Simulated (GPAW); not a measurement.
Input of a GPAW 26.7.0 run:

File run.py:

```python
from ase.calculators.mixing import SumCalculator
from ase.filters import FrechetCellFilter
from ase.io import read, write
from ase.optimize import BFGS
from ase.units import GPa
from dftd3.ase import DFTD3
from gpaw import GPAW, PW, setup_paths

setup_paths.insert(0, '.')

atoms = read('Te2Mo.xyz')

calc = GPAW(mode=PW(600),
            xc='GGA_X_OPTX+GGA_C_LYP',
            kpts={'size': (5, 5, 2), 'gamma': True},
            occupations={'name': 'fermi-dirac', 'width': 0.05},
            nbands=46,
            convergence={'density': 1e-05, 'energy': 1e-05},
            maxiter=150,
            txt='gpaw.txt')
atoms.calc = SumCalculator([calc, DFTD3(method='olyp', damping='d3zero')])
opt = BFGS(FrechetCellFilter(atoms, scalar_pressure=5 * GPa), trajectory='relax.traj', logfile='-')
done = opt.run(fmax=0.05, steps=100)
calc.write('gs.gpw')
write('result.traj', atoms)
print('Converged:', done)
print('Cell:', atoms.cell.cellpar().round(4))
print('Volume:', round(atoms.get_volume(), 4))
print(atoms.get_scaled_positions().round(5))
```

Te2Mo.xyz

```xyz
6
Lattice="3.5182000000 0.0000000000 0.0000000000 -1.7591000000 3.0468505756 0.0000000000 0.0000000000 0.0000000000 13.9736000000" Properties=species:S:1:pos:R:3 pbc="T T T"
Te     1.7591000002      1.0156168584      5.2959944000
Te    -0.0000000002      2.0312337172     12.2827944000
Te     1.7591000002      1.0156168584      1.6908056000
Te    -0.0000000002      2.0312337172      8.6776056000
Mo     1.7591000002      1.0156168584     10.4802000000
Mo    -0.0000000002      2.0312337172      3.4934000000
```

Potentials or basis: PAW data sets generated in the run's folder for this functional, pw.

Command:

```console
$ gpaw-setup -f GGA_X_OPTX+GGA_C_LYP Mo Te
$ OMP_NUM_THREADS=1 python run.py
```

(1) Predict the dispersion energy per atom.

(2) Estimate the band gap on the k mesh.

(3) Estimate the relaxed cell.

(4) Estimate the space group after relaxing (to 0.05 Å).

Answers

(1) -1.148 eV.

(2) none (metal or under the smearing width).

(3) a = 3.392 Å, b = 3.392 Å, c = 12.740 Å, α = 90.00°, β = 90.00°, γ = 120.00°.

(4) P6_3/mmc (No. 194).

Caveat: the k mesh is coarse (spacing up to 0.41 Å⁻¹), so the values aren't converged; the real-space grid changes only in steps as the cell moves.

Time and hardware: the OLYP+D3 cell relaxation behind this (6 atoms in its input) took 7.5 min of wall time on one thread of Arm Neoverse V1. The host was shared, so the time is rough.
